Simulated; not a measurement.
TlNi2S2:

```
Tl Ni S
1.0
    -1.89600    1.89600    6.38500
     1.89600   -1.89600    6.38500
     1.89600    1.89600   -6.38500
Tl Ni S
1 2 2
Direct
  0.00000 0.00000 0.00000
  0.25000 0.75000 0.50000
  0.75000 0.25000 0.50000
  0.64000 0.64000 0.00000
  0.36000 0.36000 0.00000
```

* Program: an electronic-structure code
* Task: relaxation of cell and atoms
* Functional: BLYP
* Dispersion: D3(BJ)
* Potentials or basis: built-in PAW
* Cutoff: 420 eV (not typed: the program's choice for these potentials)
* k mesh: 10 × 10 × 10
* Occupations: fermi-dirac, width 0.05 eV
* Spin: collinear spin, ferromagnetic start
* Starting moments: [0.0, 1.0, 1.0, 0.0, 0.0] μB

At the start: volume 18.36 Å³/atom.

Task: Where does the relaxation end?

Result: It ends after 8 steps and the volume is 18.15 Å³/atom (-1.2 %); space group I4/mmm (No. 139, to 0.05 Å); moment 0.00 μB per cell.

Step by step:
| step | energy change (eV) | largest force (eV/Å) | volume (Å³) |
| --- | --- | --- | --- |
| 1 | 0.0000 | 1.3997 | 91.81 |
| 2 | -0.1858 | 0.9212 | 92.95 |
| 3 | -0.2221 | 0.8514 | 89.58 |
| 4 | -0.2938 | 0.0761 | 90.31 |
| 5 | -0.2973 | 0.0037 | 90.78 |
| 6 | -0.2984 | 0.0145 | 90.87 |
| 7 | -0.2985 | 0.0017 | 90.73 |
| 8 | -0.2983 | 0.0017 | 90.73 |

Final structure:
```yaml
crystal:
  lattice:
    - [-1.90065, 1.90065, 6.27904]
    - [1.90065, -1.90065, 6.27904]
    - [1.90065, 1.90065, -6.27904]
  atoms:
    - { symbol: Tl, position: [0.00000, 0.00000, 0.00000] }
    - { symbol: Ni, position: [0.25000, 0.75000, 0.50000] }
    - { symbol: Ni, position: [0.75000, 0.25000, 0.50000] }
    - { symbol: S, position: [0.65340, 0.65340, 0.00000] }
    - { symbol: S, position: [0.34660, 0.34660, 0.00000] }
```

Caveat: the plane-wave basis is chosen anew once the cell has moved, so the energies of steps on either side of that aren't comparable; the PAW data sets come from PBE, with cores solved anew for the run's functional, which leaves a small shift of forces and pressure; the starting moments weren't kept.

Cost: the BLYP+D3(BJ) cell relaxation behind this (5 atoms in its input) took 3.2 min of wall time on 2 threads of Intel Xeon Platinum 8375C (Ice Lake), with a peak memory of 0.81 GiB. Launch command: `dft run input.yaml --threads 2 --pin off --max-ram 5632MiB --backend cpu --events-out ev --progress --plain --runs-dir out`. The host was shared, and the program was a development build.
